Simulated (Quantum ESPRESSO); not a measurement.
The system is YN.

```
Y N
1.0
     0.00000    2.64799    2.64799
     2.64799    0.00000    2.64799
     2.64799    2.64799    0.00000
Y N
1 1
Cartesian
  0.0000 0.0000 0.0000
  1.3240 1.3240 1.3240
```

The cell comes from a database or a generator and needn't be the stable form of this composition.

| Item | Value |
| --- | --- |
| Program | Quantum ESPRESSO 7.5 |
| Task | phonon dispersion |
| Functional | PBE |
| Potentials or basis | PseudoDojo 0.4.1 SR PBE standard |
| Cutoff | 1143 eV |
| Density cutoff | 4572 eV |
| k mesh | 4 × 4 × 4, shifted |
| Occupations | fermi-dirac, width 0.05 eV |
| Spin | no spin polarisation |
| Mixing beta | 0.5 |
| Most SCF iterations | 120 |
| SCF threshold | 4e-10 Ry |
| q mesh | 2 × 2 × 2 |

The cell and the atoms were relaxed first, to 18.38 Å³/atom (a = 3.732 Å, b = 3.732 Å, c = 3.732 Å, α = 60.00°, β = 60.00°, γ = 60.00°), and the response was taken there.

The first run showed a gap, so the response started from a second, tighter run with fixed occupations.

Q: Is this structure dynamically stable at this level, and how far does the spectrum reach?

A: Yes, as far as this q mesh shows: no mode on the path is imaginary. The highest frequency is 585 cm⁻¹.

Phonon frequencies at the corners of the path (cm⁻¹, interpolated; i marks imaginary ones):
| point | frequencies |
| --- | --- |
| Γ | 0 0 0 427 427 585 |
| X | 163 163 252 371 371 550 |
| W | 178 194 223 382 460 467 |
| K | 146 203 231 381 423 505 |
| L | 93 93 255 404 404 536 |
| U | 146 203 231 381 423 505 |

Harmonic thermodynamics per atom at this volume (zero-point energy 56.5 meV, Debye temperature from the second moment 633 K):
| T (K) | free energy (meV) | entropy (k_B) | heat capacity Cv (k_B) |
| --- | --- | --- | --- |
| 50 | 56.3 | 0.18 | 0.42 |
| 100 | 54.5 | 0.68 | 1.09 |
| 200 | 43.9 | 1.75 | 2.01 |
| 298.15 | 25.2 | 2.65 | 2.45 |
| 500 | -33.6 | 4.01 | 2.78 |
| 800 | -155.8 | 5.35 | 2.91 |

Phonon states per cell in windows of 50 cm⁻¹ (negative: imaginary):
| from (cm⁻¹) | total | Y | N |
| --- | --- | --- | --- |
| 0 | 0.03 | 0.02 | 0.00 |
| 50 | 0.35 | 0.30 | 0.05 |
| 100 | 0.98 | 0.86 | 0.12 |
| 150 | 0.83 | 0.77 | 0.07 |
| 200 | 0.81 | 0.79 | 0.02 |
| 250 | 0.00 | 0.00 | 0.00 |
| 300 | 0.00 | 0.00 | 0.00 |
| 350 | 0.70 | 0.08 | 0.62 |
| 400 | 1.28 | 0.14 | 1.15 |
| 450 | 0.15 | 0.00 | 0.14 |
| 500 | 0.68 | 0.02 | 0.66 |
| 550 | 0.18 | 0.02 | 0.17 |

A q mesh this small can miss soft modes between its points.

Caveat: the q mesh is small, so phonon branches between its points and thermal values are rough.

Run time: the Quantum ESPRESSO run behind this took 15 min of wall time on one thread of Arm Neoverse V1. The host was shared, so the time is rough.
